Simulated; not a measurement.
The system is ZrO2.

```
CELL_PARAMETERS angstrom
0.00000 2.54507 2.54507
2.54507 0.00000 2.54507
2.54507 2.54507 0.00000
ATOMIC_POSITIONS crystal
Zr 0.98815 0.99609 0.01853
O 0.75562 0.75533 0.73416
O 0.25432 0.26090 0.23340
```

The cell comes from a database or a generator and needn't be the stable form of this composition.

The cell isn't the ideal one: atoms moved at random, drawn with an rms of 0.05 Å.

Below is the output of the program for this cell. Logs are shortened: lines on timing, memory, paths and dates and some standing lists are left out, and cuts for length are marked.

```text
Warning: RAYON_NUM_THREADS=2 ignored (pool sized by the plan → 2); use --threads N
Engine: dft, x86_64-unknown-linux-gnu
Pseudopotentials: kind: paw
Pseudopotential: Zr, paw, valence charge 12, recommended cutoff 420 eV (normal), Zr.paw
Pseudopotential: O, paw, valence charge 6, recommended cutoff 420 eV (normal), O.paw
Functional definition: PBE
  parameter kappa = 0.804
  parameter beta = 0.06672455060314922
  exchange = pbe_x(kappa = kappa, mu = beta*pi^2/3)
  correlation = pbe_c(beta = beta)
Crystal: 3 atoms, lattice volume = 32.971 Å³
Basis set: ecut = 420 eV, 645 PW (Γ), exchange–correlation on 50×50×50 points (8 copies of the dense FFT grid, shifted against one another)
Bands: 16, of which v1, the nominal top of the filled ones, is band 12 counted from 1 (11 counted from 0)
Symmetry: 1 space group operations
Space group: P1 (ITA 1), of the structure as read, at distance tolerance 3.2e-5 Å
k-points: 365 of 729 (time reversal used)
Non-local potential: Zr, projectors of the file, l = 0: 3, l = 1: 2, l = 2: 2, l = 3: 2
Non-local potential: O, projectors of the file, l = 0: 2, l = 1: 2, l = 2: 1
PAW form: soft (Blöchl's): semilocal exchange-correlation on the pseudo side does not see the compensation charge
PAW one-centre angular grid: Zr, 590 points (default); XC on 64 Gauss nodes
PAW one-centre angular grid: O, 110 points (default); XC on 64 Gauss nodes
Initial density: superposition of atomic densities (neutral atoms: chi_scale 0, normalization atom), corrected by the library's trained network
Initial wavefunctions: pseudopotential atomic-orbital guess
Functional: x = pbe(κ = 0.804, μ = 0.2195149727645171), c = pbe(β = 0.06672455060314922)
SCF iter   1: F=—  HF=-5323.785355 eV  |F-HF|=—  |Δ(HF+E_count)|=         —  Δρ=2.26e-3  dr2=9.14e-4  ethr=1.77e-3  ⟨swp⟩=5.8  Hψ=27057  notcnv=0
preconditioner: auto → none  [insulator: Δε(μ)=3.511 eV  Ē_g=17.285 eV  σ=0.050 eV  W_gap=1.00  n_scr=14 (ndim 8)  ℏωp=30.3 eV  f_vac=0.022  D(μ)=0.00/eV (n_scr^D=0)  ε∞_Penn≈4.1]
SCF iter   2: F=—  HF=-5323.785423 eV  |F-HF|=—  |Δ(HF+E_count)|=   6.75e-5  Δρ=1.39e-3  dr2=4.41e-4  ethr=3.81e-6  ⟨swp⟩=2.0  Hψ=13189  notcnv=0
SCF iter   3: F=—  HF=-5323.785369 eV  |F-HF|=—  |Δ(HF+E_count)|=   5.41e-5  Δρ=6.66e-4  dr2=3.16e-5  ethr=1.84e-6  ⟨swp⟩=2.0  Hψ=8125  notcnv=0
SCF iter   4: F=—  HF=-5323.785529 eV  |F-HF|=—  |Δ(HF+E_count)|=   1.60e-4  Δρ=1.84e-4  dr2=2.22e-6  ethr=1.32e-7  ⟨swp⟩=2.3  Hψ=9381  notcnv=0
SCF iter   5: F=—  HF=-5323.785537 eV  |F-HF|=—  |Δ(HF+E_count)|=   7.96e-6  Δρ=3.28e-5  dr2=1.63e-7  ethr=9.23e-9  ⟨swp⟩=2.0  Hψ=10101  notcnv=0
SCF iter   6: F=—  HF=-5323.785537 eV  |F-HF|=—  |Δ(HF+E_count)|=   2.34e-7  Δρ=2.35e-5  dr2=1.53e-7  ethr=4.17e-10  ⟨swp⟩=5.8  Hψ=25799  notcnv=0
SCF iter   7: F=-5323.785537 eV  HF=-5323.785537 eV  |F-HF|=2.56e-9  |Δ(HF+E_count)|=   1.96e-8  Δρ=5.77e-6  dr2=4.27e-9  ethr=4.17e-10  ⟨swp⟩=2.8  Hψ=19485  notcnv=0
SCF 1 converged in 7 iterations: F = -5323.785537 eV  dr2 = 4.27e-9
  greatest PAW one-centre occupation: 0.995 electrons in one spin orbital (limit 2), on the Zr atom at site 0 (counted from 0), in its partial waves of l = 0
SCF converged after 7 iterations
Free energy (F): -5323.785537 eV
Harris-Foulkes:  -5323.785537 eV  (|F-HF|=2.56e-9)
Internal energy: -5323.785537 eV  (E = F + TS)
E sigma→0 (E₀):  -5323.785537 eV
Fermi energy:    13.907807 eV
--- Per-component energies (eV) ---
  E_band       = -60.954602
  E_kinetic    = 688.357325
  E_local      = -1143.187448  (includes V_loc(G=0)·N_el)
  E_nonlocal   = 171.240087
  E_hartree    = 377.906842
  E_xc         = -312.195964
  E_vxc        = -383.159780  (∫ρ·V_xc dr)
  E_paw        = -3268.908258  (= ΣΔE_a)
  E_vpaw       = -150.023798  (= ΣTr[D̂ρ^β])
  E_aug_tail   = 0.005022  (compensation charges beyond the density's cutoff)
  E_ewald      = -1837.003143
  E_smearing   = -0.000000  (= −TS)
  E_closure    = 0.000000  (closes the sum)
  Σ components = -5323.785537   (vs F -5323.785537, Δ=0.00e0)
--- Forces (eV/Å), atoms counted from 1 ---
  atom   1  Zr    -0.29548399    -0.25361185     0.40191345
  atom   2  O      0.32974152     0.16363826    -0.15447837
  atom   3  O     -0.03424702     0.08998132    -0.24744624
  max |Σ_I F_I| component: 1.12e-5 eV/Å
--- Stress (GPa, compression-positive) ---
        4.863991       0.053397      -0.469222
        0.053397       4.867492      -0.915016
       -0.469222      -0.915016       4.826265
  P = ⅓ Tr σ = 4.8526 GPa (48.526 kbar)
--- Band table (eV; the first three rows and the last of 365) ---
  k-point 0: bands = ["-35.9043", "-13.7484", "-13.7297", "-13.7272", "-6.0438", "-3.5322", "6.9014", "6.9341", "6.9701", "11.4948", "11.5411", "11.5986", "15.6055", "15.6680", "18.6985", "21.4527"]
  k-point 1: bands = ["-35.8988", "-13.8388", "-13.7381", "-13.7355", "-5.8698", "-3.6527", "7.0235", "7.0468", "7.3015", "11.2696", "11.3139", "11.3351", "15.8228", "15.8783", "19.0883", "21.0490"]
  k-point 2: bands = ["-35.8848", "-14.0547", "-13.7591", "-13.7566", "-5.4671", "-3.8934", "7.3348", "7.3444", "8.1176", "10.6584", "10.8920", "10.9106", "16.1869", "16.2328", "19.0982", "20.9252"]
  k-point 364: bands = ["-35.8549", "-14.3923", "-13.8729", "-13.8181", "-4.9667", "-3.9220", "7.7284", "8.0860", "9.1960", "9.9929", "10.3136", "10.8675", "16.0533", "16.4969", "18.2122", "20.1487"]
```

Task: Write the input and the command behind it.

Result: Single point with PBE, no spin polarisation. The files as run (others can give the same):

input.yaml
```yaml
crystal:
  lattice:
    - [0.0, 2.5450727058, 2.5450727058]
    - [2.5450727058, 0.0, 2.5450727058]
    - [2.5450727058, 2.5450727058, 0.0]
  atoms:
    - { symbol: Zr, position: [-0.011851, -0.003907, 0.01853] }
    - { symbol: O, position: [0.755617, 0.755326, 0.734164] }
    - { symbol: O, position: [0.254322, 0.260901, 0.233401] }
hamiltonian:
  xc: pbe
  pseudopotentials: { kind: paw }
kpoints:
  mp_grid: { grid: [9, 9, 9] }
scf:
  occupations: { method: fermi_dirac, width: 0.05 }
output:
  forces: true
  stress: true
  eigenvalues: true
```

Potentials or basis: built-in PAW.
Launch:
```console
$ dft run input.yaml --threads 2 --pin off --max-ram 5632MiB --backend cpu --events-out ev --progress --plain --runs-dir out
```

Caveat: odd divisions of the mesh miss points on the zone boundary, where band edges often lie, so the gap on the mesh can be too wide; the pressure holds a Pulay correction of +0.7 GPa for the finite cutoff.
